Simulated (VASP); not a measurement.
A run of VASP 6.6.1 is set up as follows.

INCAR

```
ALGO = Fast
CSHIFT = 0.1
EDIFF = 1E-6
ENCUT = 520
GGA = RE
ISIF = 2
ISMEAR = -1
LASPH = T
LCHARG = F
LOPTICS = T
LREAL = F
LWAVE = F
NBANDS = 33
NEDOS = 1000
NELM = 60
PREC = Accurate
SIGMA = 0.02
```

TiS.cif

```cif
data_TiS
_cell_length_a 3.31016480
_cell_length_b 3.31016480
_cell_length_c 3.25939673
_cell_angle_alpha 90.00000000
_cell_angle_beta 90.00000000
_cell_angle_gamma 120.00000000
_space_group_name_H-M_alt 'P-6m2'
_space_group_name_Hall 'P -6 2'
_space_group_IT_number 187
loop_
_space_group_symop_operation_xyz
'x,y,z'
'-x+y,-x,-z'
'-y,x-y,z'
'x,y,-z'
'-x+y,-x,z'
'-y,x-y,-z'
'-y,-x,-z'
'x,x-y,z'
'-x+y,y,-z'
'-y,-x,z'
'x,x-y,-z'
'-x+y,y,z'
loop_
_atom_site_label
_atom_site_type_symbol
_atom_site_symmetry_multiplicity
_atom_site_Wyckoff_symbol
_atom_site_fract_x
_atom_site_fract_y
_atom_site_fract_z
_atom_site_occupancy
Ti1 Ti 1 e 0.6666666667 0.3333333333 0.0000000000 1
S1 S 1 b 0.0000000000 0.0000000000 0.5000000000 1
```

File KPOINTS:

```
k-points
0
Gamma
  9 9 8
```

File POSCAR:

```
Ti S 
 1.0000000000000000
     3.3101647999999999    0.0000000000000000    0.0000000000000000
    -1.6550823999999993    2.8666868075130356    0.0000000000000000
     0.0000000000000000    0.0000000000000000    3.2593967300000002
 Ti  S  
   1   1
Cartesian
  1.6550824001655082  0.9555622690754556  0.0000000000000000
  0.0000000000000000  0.0000000000000000  1.6296983650000001
```

Potentials or basis: VASP PAW PBE potentials, release 64 (Ti_sv, S).

The run is started by

```console
$ ase convert -i cif -o vasp TiS.cif POSCAR
$ cat potpaw_PBE.64/Ti_sv/POTCAR potpaw_PBE.64/S/POTCAR > POTCAR
$ mpirun -np 1 vasp_std > vasp.out
```

Q: Predict the pressure.

A: -2.7 GPa.

Q: Estimate the band gap on the k mesh.

A: None (metal or under the smearing width).

Dielectric function (mean over the directions given):
```tsv
energy (eV)	real part	imaginary part
0.35	44.62	78.06
0.93	26.98	40.26
1.62	13.43	22.92
2.32	4.33	16.90
3.01	1.12	14.59
3.71	3.90	10.76
4.28	3.56	10.54
4.98	2.23	8.38
5.67	0.81	10.14
6.37	-0.62	6.20
7.06	-1.66	6.13
7.76	-1.26	5.24
8.34	-1.61	5.71
9.03	-0.77	5.01
9.73	0.84	2.52
10.42	-0.26	7.18
11.12	-1.22	5.90
11.81	-2.07	3.63
12.39	-1.57	2.26
13.08	-1.61	1.99
13.78	-1.50	0.96
14.47	-1.50	1.05
15.17	-0.86	1.77
15.86	-1.16	0.87
16.44	-1.00	0.78
17.14	-0.80	0.45
17.83	-0.58	0.90
18.53	-0.44	0.35
19.22	-0.31	0.38
19.92	-0.16	0.10
```

Caveat: spectra need much finer meshes, so this one isn't converged; independent-particle spectra lack excitons; the intraband (Drude) part of a metal's response may be missing; the PAW data sets were made with another functional, which shifts forces and pressure a little.

Cost: the VASP run behind this (2 atoms in its input) took 30 s of wall time on one MPI rank of Intel Xeon 6975P-C (Granite Rapids). The host was shared with other jobs.
